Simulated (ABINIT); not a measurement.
TaN in ABINIT: the effect of functional

The system is TaN.

```xyz
2
Lattice="0.0000 2.2113 2.2113 2.2113 0.0000 2.2113 2.2113 2.2113 0.0000" Properties=species:S:1:pos:R:3 pbc="T T T"
Ta    2.2113    2.2113    2.2113
N     0.0000    0.0000    0.0000
```

The cell comes from a database or a generator and needn't be the stable form of this composition.

Alike in all runs:

```yaml
Program: ABINIT 10.8.3 (patched build)
Task: single point
Potentials_or_basis: JTH PAW PBE v2.0
Cutoff: 844 eV
k_mesh: 10 × 10 × 10
Occupations: fermi-dirac, width 0.05 eV
Spin: no spin polarisation
```

**Question.** One run gave: pressure -16.8 GPa. Which functional did it use?
A. LDA
B. PBE
C. revPBE
D. PW91
E. r2SCAN

**Answer.** A.

| functional | pressure (GPa) |
| --- | --- |
| PBE | -1.6 |
| LDA | -16.8 |
| PBEsol | -10.5 |
| RPBE | 2.9 |
| BLYP | 10.0 |
| AM05 | -12.3 |
| r2SCAN | -3.9 |
| SCAN | -8.1 |
| revPBE | 1.7 |
| PW91 | -1.5 |
| WC | -9.0 |

Caveats: the PAW data sets were made with another functional, which shifts forces and pressure a little (some runs).

Timing: 11 timed runs behind this (inputs of 2 atoms) took 32 s to 2.4 min of wall time each (median 38 s), on one thread of Arm Neoverse V2. Among them: WC single point, 32 s; r2SCAN single point, 2.4 min. The times give a sense of scale, and aren't a controlled comparison. The hosts were shared with other jobs.
